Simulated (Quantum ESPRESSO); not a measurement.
# TaRu (Cmmm) in Quantum ESPRESSO: reference runs, part 2 of 2

Quantum ESPRESSO 7.5.

**8. Single point, PBEsol, 16.77 Å³/atom**

pw.in reads:

```
&CONTROL
  calculation = 'scf'
  prefix = 'pwscf'
  outdir = './tmp'
  pseudo_dir = './pseudo'
  tprnfor = .true.
  tstress = .true.
  disk_io = 'nowf'
/
&SYSTEM
  ibrav = 0
  nat = 2
  ntyp = 2
  ecutwfc = 56
  ecutrho = 448
  nbnd = 22
  occupations = 'smearing'
  smearing = 'fd'
  degauss = 0.00367493
/
&ELECTRONS
  conv_thr = 4d-10
  electron_maxstep = 120
  mixing_beta = 0.5
/
ATOMIC_SPECIES
Ta   180.9479 ta_pbesol_v1.uspp.F.UPF
Ru   101.0700 ru_pbesol_v1.2.uspp.F.UPF
CELL_PARAMETERS angstrom
   1.6758892594   -2.3724272311    0.0000000000
   1.6758892594    2.3724272311    0.0000000000
   0.0000000000    0.0000000000    4.2171980051
ATOMIC_POSITIONS crystal
Ta     0.5000000000    0.5000000000    0.5000000000
Ru     0.0000000000    0.0000000000    0.0000000000
K_POINTS automatic
10 10 7 0 0 0
```

Potentials or basis: GBRV 1.5 PBEsol.

Run with:

```console
> OMP_NUM_THREADS=1 mpirun -n 2 pw.x -nk 2 -in pw.in > pw.out
```

pw.out:

```text
This program is part of the open-source Quantum ESPRESSO suite
     for quantum simulation of materials; please cite
         "P. Giannozzi et al., J. Phys.:Condens. Matter 21 395502 (2009);
         "P. Giannozzi et al., J. Phys.:Condens. Matter 29 465901 (2017);
         "P. Giannozzi et al., J. Chem. Phys. 152 154105 (2020);
     in publications or presentations arising from this work. More details at

     Message from routine setup:
     using ibrav=0 with symmetry is DISCOURAGED, use correct ibrav instead

     K-points division:     npool     =       2
     Subspace diagonalization in iterative solution of the eigenvalue problem:
     a serial algorithm will be used

     G-vector sticks info
     --------------------
     sticks:   dense  smooth     PW     G-vecs:    dense   smooth      PW
     Sum        1023     499    169                36259    12747    2377

     Using Slab Decomposition

     bravais-lattice index     =            0
     lattice parameter (alat)  =       5.4890  a.u.
     unit-cell volume          =     226.3022 (a.u.)^3
     number of atoms/cell      =            2
     number of atomic types    =            2
     number of electrons       =        29.00
     number of Kohn-Sham states=           22
     kinetic-energy cutoff     =      56.0000  Ry
     charge density cutoff     =     448.0000  Ry
     scf convergence threshold =      4.0E-10
     mixing beta               =       0.5000
     number of iterations used =            8  plain     mixing
     Exchange-correlation= SLA  PW   PSX  PSC
                           (   1   4  10   8   0   0   0)

     celldm(1)=   5.489001  celldm(2)=   0.000000  celldm(3)=   0.000000
     celldm(4)=   0.000000  celldm(5)=   0.000000  celldm(6)=   0.000000

     crystal axes: (cart. coord. in units of alat)
               a(1) = (   0.576967  -0.816768   0.000000 )
               a(2) = (   0.576967   0.816768   0.000000 )
               a(3) = (   0.000000   0.000000   1.451876 )

     reciprocal axes: (cart. coord. in units 2 pi/alat)
               b(1) = (  0.866601 -0.612169  0.000000 )
               b(2) = (  0.866601  0.612169 -0.000000 )
               b(3) = ( -0.000000  0.000000  0.688764 )

     PseudoPot. # 1 for Ta read from file:
     ta_pbesol_v1.uspp.F.UPF
     Pseudo is Ultrasoft + core correction, Zval = 13.0
     Generated by new atomic code, or converted to UPF format
     Using radial grid of  921 points,  7 beta functions with:
                l(1) =   0
                l(2) =   0
                l(3) =   1
                l(4) =   1
                l(5) =   2
                l(6) =   2
                l(7) =   3
     Q(r) pseudized with  6 coefficients,  rinner =    1.300   1.300   1.300
                                                       1.300   1.300   1.300
                                                       1.300

     PseudoPot. # 2 for Ru read from file:
     ru_pbesol_v1.2.uspp.F.UPF
     Pseudo is Ultrasoft + core correction, Zval = 16.0
     Generated by new atomic code, or converted to UPF format
     Using radial grid of  967 points,  6 beta functions with:
                l(1) =   0
                l(2) =   0
                l(3) =   1
                l(4) =   1
                l(5) =   2
                l(6) =   2
     Q(r) pseudized with  8 coefficients,  rinner =    1.300   1.300   1.300
                                                       1.300   1.300

     atomic species   valence    mass     pseudopotential
     Ta               13.00   180.94790     Ta( 1.00)
     Ru               16.00   101.07000     Ru( 1.00)

      8 Sym. Ops., with inversion, found

   Cartesian axes

     site n.     atom                  positions (alat units)
         1        Ta     tau(   1) = (   0.5769669   0.0000000   0.7259381  )
         2        Ru     tau(   2) = (   0.0000000   0.0000000   0.0000000  )

     number of k points=   124  Fermi-Dirac smearing, width (Ry)=  0.0037

     Number of k-points >= 100: set verbosity='high' to print them.

     Dense  grid:    36259 G-vectors     FFT dimensions: (  40,  40,  54)

     Smooth grid:    12747 G-vectors     FFT dimensions: (  27,  27,  40)

     Initial potential from superposition of free atoms

     starting charge      27.9990, renormalised to      29.0000

     negative rho (up, down):  1.698E-01 0.000E+00
     Starting wfcs are   26 randomized atomic wfcs

     Self-consistent Calculation

     iteration #  1     ecut=    56.00 Ry     beta= 0.50
     Davidson diagonalization with overlap
     ethr =  1.00E-02,  avg # of iterations =  3.2

     negative rho (up, down):  1.697E-01 0.000E+00

     total energy              =    -335.81781011 Ry
     estimated scf accuracy    <       0.77618866 Ry

     iteration #  2     ecut=    56.00 Ry     beta= 0.50
     Davidson diagonalization with overlap
     ethr =  2.68E-03,  avg # of iterations =  2.0

     negative rho (up, down):  1.692E-01 0.000E+00

     total energy              =    -335.67505715 Ry
     estimated scf accuracy    <       1.59333890 Ry

     iteration #  3     ecut=    56.00 Ry     beta= 0.50
     Davidson diagonalization with overlap
     ethr =  2.68E-03,  avg # of iterations =  1.9

     negative rho (up, down):  1.706E-01 0.000E+00

     total energy              =    -335.92460433 Ry
     estimated scf accuracy    <       0.91657087 Ry

     iteration #  4     ecut=    56.00 Ry     beta= 0.50
     Davidson diagonalization with overlap
     ethr =  2.68E-03,  avg # of iterations =  1.0

     negative rho (up, down):  1.712E-01 0.000E+00

     total energy              =    -336.00700377 Ry
     estimated scf accuracy    <       0.00283849 Ry

     iteration #  5     ecut=    56.00 Ry     beta= 0.50
     Davidson diagonalization with overlap
     ethr =  9.79E-06,  avg # of iterations =  3.8

     negative rho (up, down):  1.714E-01 0.000E+00

     total energy              =    -336.00751559 Ry
     estimated scf accuracy    <       0.00012305 Ry

     iteration #  6     ecut=    56.00 Ry     beta= 0.50
     Davidson diagonalization with overlap
     ethr =  4.24E-07,  avg # of iterations =  2.2

     negative rho (up, down):  1.715E-01 0.000E+00

     total energy              =    -336.00752636 Ry
     estimated scf accuracy    <       0.00001538 Ry

     iteration #  7     ecut=    56.00 Ry     beta= 0.50
     Davidson diagonalization with overlap
     ethr =  5.30E-08,  avg # of iterations =  1.5

     negative rho (up, down):  1.714E-01 0.000E+00

     total energy              =    -336.00752782 Ry
     estimated scf accuracy    <       0.00000015 Ry

     iteration #  8     ecut=    56.00 Ry     beta= 0.50
     Davidson diagonalization with overlap
     ethr =  5.10E-10,  avg # of iterations =  4.2

     negative rho (up, down):  1.714E-01 0.000E+00

     total energy              =    -336.00752792 Ry
     estimated scf accuracy    <       0.00000009 Ry

     iteration #  9     ecut=    56.00 Ry     beta= 0.50
     Davidson diagonalization with overlap
     ethr =  2.95E-10,  avg # of iterations =  1.6

     negative rho (up, down):  1.714E-01 0.000E+00

     total energy              =    -336.00752793 Ry
     estimated scf accuracy    <          3.0E-09 Ry

     iteration # 10     ecut=    56.00 Ry     beta= 0.50
     Davidson diagonalization with overlap
     ethr =  1.04E-11,  avg # of iterations =  2.0

     negative rho (up, down):  1.714E-01 0.000E+00

     End of self-consistent calculation

     Number of k-points >= 100: set verbosity='high' to print the bands.

     the Fermi energy is    19.5404 ev

!    total energy              =    -336.00752793 Ry
     estimated scf accuracy    <          2.7E-10 Ry
     smearing contrib. (-TS)   =      -0.00155998 Ry
     internal energy E=F+TS    =    -336.00596795 Ry

     The total energy is F=E-TS. E is the sum of the following terms:
     one-electron contribution =     -64.81752221 Ry
     hartree contribution      =      48.56204323 Ry
     xc contribution           =     -67.66197404 Ry
     ewald contribution        =    -252.08851493 Ry

     convergence has been achieved in  10 iterations

     negative rho (up, down):  1.714E-01 0.000E+00

     Forces acting on atoms (cartesian axes, Ry/au):

     atom    1 type  1   force =     0.00000000    0.00000000    0.00000000
     atom    2 type  2   force =     0.00000000    0.00000000    0.00000000

     Total force =     0.000000     Total SCF correction =     0.000000

     Computing stress (Cartesian axis) and pressure

     negative rho (up, down):  1.714E-01 0.000E+00
          total   stress  (Ry/bohr**3)                   (kbar)     P=     -170.41
  -0.00109835   0.00000000   0.00000000         -161.57        0.00        0.00
   0.00000000  -0.00117276   0.00000000            0.00     -172.52        0.00
   0.00000000   0.00000000  -0.00120421            0.00        0.00     -177.15

=------------------------------------------------------------------------------=
   JOB DONE.
=------------------------------------------------------------------------------=
```

Wall time 33 s (2 MPI ranks of Arm Neoverse V2, shared host); peak memory 0.4 GiB.

What came out:

```yaml
Free_energy: -4571.6153 eV
Pressure: -17.0 GPa
Band_gap_on_the_k_mesh: none (metal or under the smearing width)
```

**9. Single point, PBEsol, 17.09 Å³/atom**

Changes to pw.in since step 8:

```diff
@@ -29,5 +29,5 @@
 CELL_PARAMETERS angstrom
-   1.6758892594   -2.3724272311    0.0000000000
-   1.6758892594    2.3724272311    0.0000000000
-   0.0000000000    0.0000000000    4.2171980051
+   1.6865640011   -2.3875386400    0.0000000000
+   1.6865640011    2.3875386400    0.0000000000
+   0.0000000000    0.0000000000    4.2440598631
 ATOMIC_POSITIONS crystal
```

Potentials or basis: GBRV 1.5 PBEsol.

Run with:

```console
> OMP_NUM_THREADS=1 mpirun -n 2 pw.x -nk 2 -in pw.in > pw.out
```

It took 33 s on 2 MPI ranks of Arm Neoverse V2, shared host; peak memory 0.4 GiB.

The run converged. Its results:

- Free energy: -4571.5400 eV
- Pressure: -20.4 GPa
- Band gap on the k mesh: none (metal or under the smearing width)

**10. Equation of state, PBEsol**

Potentials or basis: GBRV 1.5 PBEsol.

No new run: the results of the series are fitted here.

What came out:

```
Equilibrium volume                        : 15.54 Å³/atom
Bulk modulus at fixed shape and positions : 264 GPa
Pressure derivative of the bulk modulus   : 4.4
```

Energy against volume, from the lowest point:
```tsv
volume (Å³/atom)	energy (meV/atom)
15.155	7.98
15.477	0.00
15.800	3.29
16.122	16.66
16.445	39.05
16.767	69.51
17.090	107.18
```

Caveat: the cell was scaled at fixed shape and fractional positions, which overstates the stiffness of a crystal with free parameters, most of all of layers and chains. The run has no spin-orbit coupling, so splittings on Ta are missing.

**11. Single point, PBEsol (atoms moved at random, drawn with an rms of 0.05 Å)**

Changes to pw.in since step 9:

```diff
@@ -29,8 +29,8 @@
 CELL_PARAMETERS angstrom
-   1.6865640011   -2.3875386400    0.0000000000
-   1.6865640011    2.3875386400    0.0000000000
-   0.0000000000    0.0000000000    4.2440598631
+   1.6541220000   -2.3416130000    0.0000000000
+   1.6541220000    2.3416130000    0.0000000000
+   0.0000000000    0.0000000000    4.1624230000
 ATOMIC_POSITIONS crystal
-Ta     0.5000000000    0.5000000000    0.5000000000
-Ru     0.0000000000    0.0000000000    0.0000000000
+Ta     0.5082850000    0.5093980000    0.4959540000
+Ru     0.0104280000   -0.0221210000   -0.0138380000
 K_POINTS automatic
```

Potentials or basis: GBRV 1.5 PBEsol.

Run with:

```console
> OMP_NUM_THREADS=1 mpirun -n 2 pw.x -nk 2 -in pw.in > pw.out
```

pw.out:

```text
This program is part of the open-source Quantum ESPRESSO suite
     for quantum simulation of materials; please cite
         "P. Giannozzi et al., J. Phys.:Condens. Matter 21 395502 (2009);
         "P. Giannozzi et al., J. Phys.:Condens. Matter 29 465901 (2017);
         "P. Giannozzi et al., J. Chem. Phys. 152 154105 (2020);
     in publications or presentations arising from this work. More details at

     K-points division:     npool     =       2
     Subspace diagonalization in iterative solution of the eigenvalue problem:
     a serial algorithm will be used

     G-vector sticks info
     --------------------
     sticks:   dense  smooth     PW     G-vecs:    dense   smooth      PW
     Sum         981     487    165                34769    12295    2305

     Using Slab Decomposition

[... 88 lines left out ...]
     Davidson diagonalization with overlap
     ethr =  1.00E-02,  avg # of iterations =  3.4

     negative rho (up, down):  1.700E-01 0.000E+00
[... 85 lines left out ...]
     iteration # 11     ecut=    56.00 Ry     beta= 0.50
     Davidson diagonalization with overlap
     ethr =  5.57E-12,  avg # of iterations =  1.0

     negative rho (up, down):  1.715E-01 0.000E+00

     End of self-consistent calculation

     Number of k-points >= 100: set verbosity='high' to print the bands.

     the Fermi energy is    20.4750 ev

!    total energy              =    -336.01354393 Ry
     estimated scf accuracy    <          2.5E-11 Ry
     smearing contrib. (-TS)   =      -0.00146220 Ry
     internal energy E=F+TS    =    -336.01208173 Ry

     The total energy is F=E-TS. E is the sum of the following terms:
     one-electron contribution =     -60.17741544 Ry
     hartree contribution      =      47.25419060 Ry
     xc contribution           =     -67.76421587 Ry
     ewald contribution        =    -255.32464102 Ry

     convergence has been achieved in  11 iterations

     negative rho (up, down):  1.715E-01 0.000E+00

     Forces acting on atoms (cartesian axes, Ry/au):

     atom    1 type  1   force =    -0.00790287   -0.01109102   -0.01443719
     atom    2 type  2   force =     0.00790287    0.01109102    0.01443719

     Total force =     0.028068     Total SCF correction =     0.000009

     Computing stress (Cartesian axis) and pressure

     negative rho (up, down):  1.715E-01 0.000E+00
          total   stress  (Ry/bohr**3)                   (kbar)     P=      -85.73
  -0.00052435  -0.00000590   0.00001499          -77.13       -0.87        2.21
  -0.00000590  -0.00068072   0.00001493           -0.87     -100.14        2.20
   0.00001499   0.00001493  -0.00054319            2.21        2.20      -79.91

=------------------------------------------------------------------------------=
   JOB DONE.
=------------------------------------------------------------------------------=
```

Wall time 66 s (2 MPI ranks of Arm Neoverse V2, shared host); peak memory 0.5 GiB.

What came out:

```
Free energy            : -4571.6972 eV
Pressure               : -8.6 GPa
Largest force          : 0.510 eV/Å
Band gap on the k mesh : none (metal or under the smearing width)
```

Forces on the atoms (eV/Å):
```
Ta  -0.203 -0.285 -0.371
Ru   0.203  0.285  0.371
```

The run has no spin-orbit coupling, so splittings on Ta are missing.

**12. The runs side by side**

| task | cell | gap on the mesh (eV) | pressure (GPa) |
| --- | --- | --- | --- |
| single point | as given | none | -9.0 |
| equation of state | as given | - | - |
| single point | atoms moved at random, drawn with an rms of 0.05 Å | none | -8.6 |

Alike in all rows: level PBEsol; potentials or basis GBRV 1.5 PBEsol; no spin polarisation; k mesh 10 × 10 × 7; cutoff (eV) 762; smearing fermi-dirac 0.05 eV.

Caveats: the cell was scaled at fixed shape and fractional positions, which overstates the stiffness of a crystal with free parameters, most of all of layers and chains (some runs).

Total energies depend on the potentials used, so only differences within one code and one set of settings carry meaning.
